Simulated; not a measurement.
B2Ru:

```
CELL_PARAMETERS angstrom
2.86500 0.00000 0.00000
0.00000 4.64500 0.00000
0.00000 0.00000 4.04500
ATOMIC_POSITIONS crystal
Ru 0.50000 0.50000 0.15080
Ru 0.00000 0.00000 0.84920
B 0.50000 0.69100 0.63900
B 0.50000 0.30900 0.63900
B 0.00000 0.19100 0.36100
B 0.00000 0.80900 0.36100
```

Base run:

```yaml
Program: an electronic-structure code
Functional: LDA
Potentials_or_basis: built-in PAW
Cutoff: "420 eV (not typed: the program's choice for these potentials)"
k_mesh: 9 × 6 × 7
Occupations: fermi-dirac, width 0.05 eV
Spin: no spin polarisation
```

Its results: band gap on the k mesh none (metal or under the smearing width); pressure -10.5 GPa; largest force 0.460 eV/Å.

Task: The run is repeated on the same cell with these changes: functional from LDA to r2SCAN; cutoff from 420 eV (not typed: the program's choice for these potentials) to 500 eV (not typed: the program's choice for these potentials). What comes out?

Result: Band gap on the k mesh none (metal or under the smearing width); pressure -1.0 GPa; largest force 0.480 eV/Å.

Caveats: the PAW data sets come from PBE, with cores solved anew for the run's functional, which leaves a small shift of forces and pressure.

Wall time of the runs with 6 atoms in the input: LDA band structure, 9.1 s; r2SCAN band structure, 15 s. They ran on 2 threads of Arm Neoverse V2. Launch command: `dft run input.yaml --threads 2 --pin off --max-ram 5632MiB --backend cpu --events-out ev --progress --plain --runs-dir out`. Each time covers all that its run computed. The hosts were shared, and the program was a development build.
